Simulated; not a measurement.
**BeNi, one cell by several methods**

```xyz
2
Lattice="2.5870 0.0000 0.0000 0.0000 2.5870 0.0000 0.0000 0.0000 2.5870" Properties=species:S:1:pos:R:3 pbc="T T T"
Be    0.0000    0.0000    0.0000
Ni    1.2935    1.2935    1.2935
```

Atom numbers follow the list: Be1, Ni2.

The cell is the one relaxed in the Materials Project (mp-1033), not relaxed further here; entries there can be hypothetical.

Spin polarisation is left out, and whether a magnetic state lies lower isn't shown here.

Methods: DFT, PBEsol, PAW with the program's default frozen-core files, scalar-relativistic; DFT, PBEsol, all-electron PAW with datasets made for the crystal, scalar-relativistic; DFT, PBEsol, all-electron LAPW, scalar-relativistic.

For PAW: a Γ-centred 14×14×14 k mesh, Fermi–Dirac smearing of 0.03 eV, cutoff 420 eV, no spin polarisation; the PAW files were made with PBE, and the program remakes their frozen cores for this functional. The crystal-made all-electron datasets (AE datasets) take a cutoff of 300 eV at this cell. LAPW targets a basis error of 0.5 meV/atom. The runs share mesh, smearing and spin set-up. Plane-wave (PAW) pressures include the program's estimate of the Pulay term.

Stress and pressure are positive in compression.

Levels count from the Fermi level.

```tsv
quantity	PAW	AE datasets	LAPW
pressure (GPa)	-0.89	-1.00	-1.00
highest filled level at X (eV)	-1.231	-1.232	-1.232
lowest empty level at X (eV)	0.012	0.013	0.013
highest filled level at Γ (eV)	-1.317	-1.319	-1.319
lowest empty level at Γ (eV)	6.967	6.958	6.958
```

PAW's pressure differs from the LAPW value by +0.11 GPa.

Cost: 3 timed runs behind this (inputs of 2 atoms) needed 12 to 16 s of wall time each, on one thread of Arm Neoverse V2. Launch command: `dft run input.yaml --threads 1 --pin off --max-ram 2048MiB --backend cpu --events-out ev --progress --plain --runs-dir out`. The hosts were shared with other jobs. The program was a development build.
